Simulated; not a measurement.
Relaxed structure of SiF4 on the (111) surface of TaN, one molecule per 33.3 Å² (the molecule's atoms stand last):

```
CELL_PARAMETERS angstrom
6.20149 0.00000 0.00000
-3.10075 5.37065 0.00000
0.00000 0.00000 26.42267
ATOMIC_POSITIONS crystal
Ta 0.16667 0.33333 0.30277
Ta 0.16667 0.83333 0.30277
Ta 0.66667 0.33333 0.30277
Ta 0.66667 0.83333 0.30277
N 0.33333 0.16667 0.35068
N 0.33333 0.66667 0.35068
N 0.83333 0.16667 0.35068
N 0.83333 0.66667 0.35068
Ta 0.50000 0.50000 0.39859
Ta 0.50000 0.00000 0.39859
Ta 0.00000 0.50000 0.39859
Ta 0.00000 0.00000 0.39859
N 0.67739 0.32260 0.44658
N 0.65543 0.84444 0.44648
N 0.15560 0.34467 0.44648
N 0.17736 0.82259 0.44666
Ta 0.82441 0.67424 0.49109
Ta 0.82582 0.17287 0.50669
Ta 0.32607 0.67326 0.50720
Ta 0.32553 0.17540 0.49107
N 0.99251 0.50579 0.53570
N 0.99693 0.00318 0.53159
N 0.49704 0.50346 0.53154
N 0.49287 0.00691 0.53574
Si 0.03003 0.01015 0.65679
F 0.24328 0.26855 0.63640
F 0.76776 0.96609 0.63908
F 0.03793 0.01494 0.71651
F 0.07047 0.79240 0.63754
```

The calculation used an electronic-structure code, DFT PBE+D3(BJ), scalar-relativistic, plane waves, PAW. Settings: cutoff 420 eV, Γ-centred mesh 4×4×1 on the computed 29-atom cell, Gaussian smearing of 0.10 eV; no spin polarisation. The cell repeats along c with a dipole correction in the vacuum.

The slab and the molecular layer are also computed alone at these places.

Task: How does the adsorption energy per molecule split into interaction and deformation?

Result: E_ads = -0.665 eV: interaction of the rigid parts -0.336 eV, deformation of the slab -0.295 eV, deformation of the molecule with its lateral interactions -0.034 eV.

Task: How much charge moves across the plane at z = 15.49 Å, midway between slab and molecule?

Result: No net charge (under 0.01 e); half the integral of |Δρ| is 0.05 e.

The reference crystal is the rock-salt form of TaN, which isn't its usual structure.

Wall time of the runs, where recorded: PBE+D3(BJ) cell relaxation (2 atoms), 6.8 s on 4 threads; PBE+D3(BJ) single point (6 runs, 5 to 29 atoms), 2.6 to 53 s each on 4 threads; PBE+D3(BJ) relaxation (4 runs, 5 to 29 atoms), 36 s to 31 min each on 1 to 4 threads. They ran on Arm Neoverse V1 or Intel Xeon 6975P-C (Granite Rapids), where recorded. Launch command of the longest: `dft run input.yaml --threads 4 --pin off --max-ram 10240MiB --backend cpu --events-out ev --progress --plain --runs-dir out`. This isn't a like-for-like benchmark. Some hosts were shared, so the times are rough. The program was a development build.
